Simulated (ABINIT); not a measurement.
**SnS2 (Berndtite-2T): single point with PBE**

The system is SnS2 (Berndtite-2T).

```
CELL_PARAMETERS angstrom
3.63900 0.00000 0.00000
-1.81950 3.15147 0.00000
0.00000 0.00000 5.86800
ATOMIC_POSITIONS crystal
Sn 0.99016 0.98852 0.00451
S 0.66031 0.33255 0.74897
S 0.33613 0.66775 0.24460
```

The cell isn't the ideal one: atoms moved at random, drawn with an rms of 0.05 Å.

```yaml
Program: ABINIT 10.8.3 (patched build)
Task: single point
Functional: PBE
Potentials_or_basis: JTH PAW PBE v2.0
Cutoff: 599 eV
k_mesh: 8 × 8 × 5
Occupations: fermi-dirac, width 0.05 eV
Spin: no spin polarisation
Fine-grid_cutoff: 1197.3 eV
Exchange_and_correlation_inside_the_PAW_spheres: full angular mesh (pawxcdev 0, this build's default; the released program takes 1)
```

The pressure is 5.0 GPa, the largest force is 0.887 eV/Å and the band gap on the k mesh is 1.46 eV, indirect (least direct gap 1.94 eV). The valence electrons inside the program's atomic spheres are Sn 11.93; S 3.56, 3.59.

Forces in eV/Å, atoms in the order of the input:
```
Sn   0.094  0.268 -0.841
S    0.048 -0.101  0.004
S   -0.142 -0.166  0.837
```

Stress tensor (GPa, compression positive):
```
 5.18  0.11 -0.55
 0.11  4.92 -0.18
-0.55 -0.18  4.95
```

Levels at points of the mesh, in eV from the valence-band top:
```tsv
k point	band 10	band 11	band 12	band 13	band 14	band 15	band 16	band 17
(0.00, 0.00, 0.00)	-0.73	-0.34	-0.25	0.00	1.97	3.62	5.34	5.46
(0.50, 0.00, 0.00)	-2.79	-2.64	-0.96	-0.29	1.71	4.47	5.90	6.18
(0.00, 0.50, 0.00)	-2.75	-2.66	-1.02	-0.29	1.71	4.44	6.00	6.17
(0.50, 0.50, 0.00)	-2.73	-2.66	-1.06	-0.30	1.71	4.46	6.00	6.20
```

Wall time 3.6 min on 1 thread of Arm Neoverse V1 (shared host), peak memory 0.3 GiB.

Caveat: spin-orbit coupling is left out, which moves the levels of the heavy elements; an odd mesh through Γ misses points on the zone boundary, where band edges often lie.
